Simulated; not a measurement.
A point defect in AlGaP2

Method: DFT PBE, scalar-relativistic, plane waves, PAW. (420 eV cutoff, 2×2×2 k-mesh, shifted by half a step, Gaussian smearing of 0.01 eV, collinear spin in charge +1 alone)

Host crystal, relaxed:

```
Al Ga P
1.0
     3.89608    0.00000    0.00000
     0.00000    3.89608    0.00000
     0.00000    0.00000    5.50200
Al Ga P
1 1 2
Direct
  0.50000 0.50000 0.50000
  0.00000 0.00000 0.00000
  0.00000 0.50000 0.25116
  0.50000 0.00000 0.74884
```

Supercell of 32 atoms, rows in host cell vectors: -2 0 1; 2 0 1; 0 2 -1. Atoms relax at the host's cell from a start displaced at random by 0.05 Å near the defect, so other minima may exist. The cell is small, so energies carry finite-size errors of tenths of an eV. The host's Kohn–Sham gap is 1.63 eV. Atoms are taken from and returned to the elements' standard states. Charged cells are corrected for image charges with the computed static dielectric tensor (mean 11.6) and aligned with the host's potential at far atoms (alignment terms reach 0.12 eV; the program doubts the alignment in some charges, where it is up to 0.12 eV). No band-filling term is added, and the Fermi level counts from the host's valence band top.

The defect is a foreign atom on a Ga site at (0.000, 0.000, 0.000) of the host cell.

| charge | E_f at the valence band top (eV) | over the neutral state (eV) | moment (μB) | largest move (Å) | atoms near the site |
| --- | --- | --- | --- | --- | --- |
| +2 | 1.15 | -1.46 | 0.00 | 0.12 | 4 P at 2.27 Å |
| +1 | 1.70 | -0.92 | 0.50 | 0.04 | 4 P at 2.35 Å |
| 0 | 2.61 | 0.00 | 0.00 | 0.05 | 1 P at 2.42 Å, 3 P at 2.43 Å |

Among the charges computed the stable one is +2 at the valence band top, changing to +1 at 0.55 eV, changing to 0 at 0.92 eV. In charge +1 the cell has partly filled bands: a level of the defect may be part filled, the carrier may sit in the host's bands, or levels may cross between the k points, so transitions that involve it are doubtful. Fractional moments come from partly filled bands of the small cell.

Which element is it? Judge by the nearest distance in charge 0 and covalent radii.
A. P
B. H
C. O
D. Cs
E. Rb

A. The nearest neighbour is P at 2.42 Å, and the summed covalent radii with P are 3.51 Å for Cs, 1.38 Å for H, 1.73 Å for O, 2.14 Å for P, 3.27 Å for Rb, so P fits best. Bonds can miss such sums by a tenth of an ångström or more.

Time and hardware: 7 of the runs behind this needed 1.9 to 48 s of wall time each (median 18 s), on 1 to 4 threads of AMD EPYC 9R45 (Zen 5) or Arm Neoverse V2 (where recorded). Among them: PBE single point, 7.1 s on 4 threads; PBE relaxation (3 runs), 18 to 48 s each on 4 threads. Launch command of the longest: `dft run input.yaml --threads 4 --pin off --max-ram 10240MiB --backend cpu --events-out ev --progress --plain --runs-dir out`. Each time covers all that its run computed. Some machines were shared, so the times are rough. The program was a development build.
